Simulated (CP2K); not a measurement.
Runs of CP2K 2026.2 on TaSeS. Symmetry: P3m1, No. 156, trigonal system. The conventional cell has a = 3.433 Å, b = 3.433 Å, c = 6.400 Å, α = 90.00°, β = 90.00°, γ = 120.00°. Ta (site symmetry 3m) has 3 S at 2.49 Å and 3 Se at 2.62 Å as nearest neighbours. Around Se (site symmetry 3m) lie 3 Ta at 2.62 Å. S (site symmetry 3m) has 3 Ta at 2.49 Å as nearest neighbours. The cell comes from a database or a generator and needn't be the stable form of this composition.

```csv
task,level,potentials or basis,spin,fixed moment (μB),cell,k mesh,smearing,EPS_DEFAULT,MAX_SCF,k points reduced by the point group,MIXING ALPHA,NBUFFER,other keys,gap on the mesh (eV),pressure (GPa),largest force (eV/Å)
single point,SG4+rVV10,"POTENTIAL_UZH Ta GTH-PBE-q13, Se GTH-PBE-q6, S GTH-PBE-q6; TZVP-MOLOPT-PBE-GTH basis","collinear, ferromagnetic start",0.0,as given,9 × 9 × 4,fermi-dirac 0.05 eV,1.0E-10,150,yes,0.2,10,-,-,-6.1,(a)
electron localisation function,vdW-DF-cx,"GTH_POTENTIALS Ta GTH-PBE-q13, Se GTH-BLYP-q6, S GTH-BLYP-q6; TZVP-MOLOPT-SR-GTH, TZVP-MOLOPT-GTH basis",off,-,"atoms moved at random, drawn with an rms of 0.1 Å",9 × 9 × 4,fermi-dirac 0.01 eV,1.0E-10,100,yes,0.4,8,ngrids = 6,none,-2.0,1.43
single point,LDA,"POTENTIAL_UZH Ta GTH-PBE-q13, Se GTH-PBE-q6, S GTH-PBE-q6; ccGRB-D basis",off,-,as given,9 × 9 × 4,methfessel-paxton 0.05 eV,1.0E-10,100,-,0.4,8,-,none,-3.7,0.35
projected density of states,LDA-PZ,"GTH_POTENTIALS Ta GTH-PADE-q13, Se GTH-PADE-q6, S GTH-PADE-q6; TZVP-MOLOPT-PBE-GTH basis",off,-,as given,9 × 9 × 4,fermi-dirac 0.05 eV,1.0E-9,100,-,0.4,8,-,none,-6.1,0.22
single point,BLYP,"GTH_POTENTIALS Ta GTH-PBE-q13, Se GTH-BLYP-q6, S GTH-BLYP-q6; DZVP-MOLOPT-SR-GTH basis",off,-,as given,7 × 7 × 3,fermi-dirac 0.05 eV,1.0E-10,100,yes,0.4,8,-,none,3.8,(b)
```

Task: Fill in the values left out.

Result: (a) 0.29; (b) 0.07.

Caveats: the basis of atomic orbitals isn't converged, which shifts pressures, moduli and gaps; the potentials were made for another functional, which shifts forces and pressure (some runs); the potentials were made for a functional far from this one (some runs); rVV10's b wasn't fitted to this functional (some runs); this functional lacks dispersion, which binds the layers, so the pressure and a relaxed spacing across them are unreliable (some runs).

A k mesh can miss the band edges, and the runs leave out spin-orbit coupling on Se, Ta.

A gap of «none» marks a metal or a gap under the smearing width.

Time and hardware: 5 timed runs behind this (inputs of 3 atoms) took 85 s to 9.2 min of wall time each (median 2.2 min), on one thread of Intel Xeon at 2.5 GHz (Skylake/Cascade Lake). For example: LDA single point, 85 s; BLYP single point, 1.8 min. Launch command of the longest: `OMP_NUM_THREADS=1 cp2k.psmp -i tases_scf.inp -o tases_scf.out`. The times give a sense of scale, and aren't a controlled comparison. The hosts were shared with other jobs.
